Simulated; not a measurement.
What DFT gives for YGeAu

```
Ge Au Y
1.0
     2.23507    3.87124    0.00000
    -2.23507    3.87124    0.00000
     0.00000    0.00000    7.40825
Ge Au Y
2 2 2
Direct
  0.33330 0.33340 0.82500
  0.66660 0.66670 0.32500
  0.33330 0.33340 0.25000
  0.66660 0.66670 0.75000
  0.00000 0.00000 0.03410
  0.00000 0.00000 0.53410
```

Method: r2SCAN, no spin polarisation; PAW, plane waves to 500 eV, 9×9×5 Γ-centred mesh, fermi-dirac occupations (width 0.1 eV), atoms fixed.

Charges: Bader charges in e: Y +1.78, Ge -0.56, Au -1.22. In the mean Y gives up most and Au takes most.
Forces: Nearly at rest: the largest force is 0.036 eV/Å.
Stress: The pressure is -2.3 GPa (compression positive), so with the atoms held at these fractions the cell would first shrink. The principal stresses -2.9, -2.9, -1.1 GPa differ, so its shape would change too.
Electronic structure: It is a metal, with about 0.23 states/eV a cell as the mean within 0.25 eV of the Fermi level, mostly Y d (48 %) and Ge p (27 %).

Origin: a database entry at a rescaled volume.

The run behind this (6 atoms in its input) took 5 min (wall time) on one thread (processor not recorded). The program was a development build.
